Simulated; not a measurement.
Au: the effect of functional

The system is Au.

```
CELL_PARAMETERS angstrom
0.00000 2.03500 2.03500
2.03500 0.00000 2.03500
2.03500 2.03500 0.00000
ATOMIC_POSITIONS crystal
Au 0.00000 0.00000 0.00000
```

Alike in all runs:

| Property | Result |
| --- | --- |
| Program | unnamed code |
| Task | band structure |
| Potentials or basis | all-electron LAPW, scalar-relativistic |
| Cutoff | 249 eV (chosen from the basis error) |
| Basis error allowed | 0.001 eV/atom |
| k mesh | 11 × 11 × 11 |
| Occupations | fermi-dirac, width 0.05 eV |
| Spin | no spin polarisation |

**Question.** One run gave: pressure 1.7 GPa. Which functional did it use?
A. PBEsol
B. LDA
C. r2SCAN

**Answer.** A.

```csv
functional,pressure (GPa)
PBEsol,1.7
LDA,-3.1
r2SCAN,6.8
```

Runs at the PBE level aren't shown here.

Wall time of the runs: PBEsol band structure, 8 s; LDA band structure, 8 s; r2SCAN band structure, 11 s. They ran on one thread of Arm Neoverse V2. Each time covers all that its run computed. The hosts were shared with other jobs. The program was a development build.
